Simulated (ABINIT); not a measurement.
## Si: single point with PBEsol

Si:

```
CELL_PARAMETERS angstrom
3.83132 0.00000 0.00000
-1.91566 3.31802 0.00000
0.00000 0.00000 6.33262
ATOMIC_POSITIONS crystal
Si 0.66667 0.33333 0.93699
Si 0.33333 0.66667 0.43699
Si 0.66667 0.33333 0.56301
Si 0.33333 0.66667 0.06301
```

This isn't the form of Si at room conditions, which is diamond.

```yaml
Program: ABINIT 10.8.3 (patched build)
Task: single point
Functional: PBEsol
Potentials_or_basis: PseudoDojo NC SR PBEsol v0.4.1 standard
Cutoff: 490 eV
k_mesh: 6 × 6 × 3
Occupations: fermi-dirac, width 0.05 eV
Spin: no spin polarisation
```

* Pressure: -0.5 GPa
* Largest force: 0.012 eV/Å
* Band gap on the k mesh: 0.30 eV, indirect (least direct gap 0.94 eV)
* Valence electrons inside the program's atomic spheres: Si 1.78 (radii [1.0584] Å)

Forces on the atoms (eV/Å):
```
Si   0.000  0.000  0.012
Si   0.000  0.000  0.012
Si   0.000  0.000 -0.012
Si   0.000  0.000 -0.012
```

Stress tensor (GPa, compression positive):
```
-0.47  0.00  0.00
 0.00 -0.47  0.00
 0.00  0.00 -0.57
```

Levels at points of the mesh, in eV from the valence-band top:
| k point | band 5 | band 6 | band 7 | band 8 | band 9 | band 10 | band 11 | band 12 |
| --- | --- | --- | --- | --- | --- | --- | --- | --- |
| (0.00, 0.00, 0.00) | -1.53 | -0.36 | 0.00 | 0.00 | 0.94 | 1.94 | 1.94 | 2.28 |
| (0.50, 0.00, 0.00) | -4.72 | -3.08 | -3.04 | -1.45 | 0.30 | 2.26 | 2.89 | 3.05 |

It took 7.1 s on 1 thread of Arm Neoverse V2 (shared host), peak memory 0.08 GiB.

Caveat: an odd mesh through Γ misses points on the zone boundary, where band edges often lie.
